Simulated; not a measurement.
Relax this structure to zero stress and force, keeping its symmetry:

Space group Fm-3m (No. 225). a = 6.095 Å, b = 6.095 Å, c = 6.095 Å, α = 90.00°, β = 90.00°, γ = 90.00°
```json
{"atom": "Y", "site": "4a", "symmetry": "m-3m", "x": "0.0000", "y": "0.0000", "z": "0.0000"}
{"atom": "Te", "site": "4b", "symmetry": "m-3m", "x": "0.5000", "y": "0.0000", "z": "0.0000"}
```

Theory: DFT PBE, scalar-relativistic, plane waves, PAW.

Cutoff 420 eV; k points 12×12×12 on the computed 2-atom cell (Γ-centred); Gaussian smearing, width 0.10 eV; no spin polarisation.

Question: What does it relax to?

Answer: The volume rises by 1.03 Å³/atom to 29.33 Å³/atom, and the energy falls by 7.5 meV/atom. Final structure:
```cif
data_structure
_symmetry_space_group_name_H-M 'P 1'
_symmetry_Int_Tables_number 1
_cell_length_a 4.3614
_cell_length_b 4.3614
_cell_length_c 4.3614
_cell_angle_alpha 60.000
_cell_angle_beta 60.000
_cell_angle_gamma 60.000
_cell_volume 58.66
loop_
_atom_site_label
_atom_site_type_symbol
_atom_site_fract_x
_atom_site_fract_y
_atom_site_fract_z
_atom_site_occupancy
Y1 Y 0.00000 0.00000 0.00000 1
Te1 Te 0.50000 0.50000 0.50000 1
```

A run of the PBE cell relaxation behind this (2 atoms in its input) took 9.7 s (wall time) on 2 threads of Arm Neoverse V2. The command was `dft run input.yaml --threads 2 --pin off --max-ram 5120MiB --backend cpu --events-out ev --progress --plain --runs-dir out`. The host was shared, and the program was a development build.
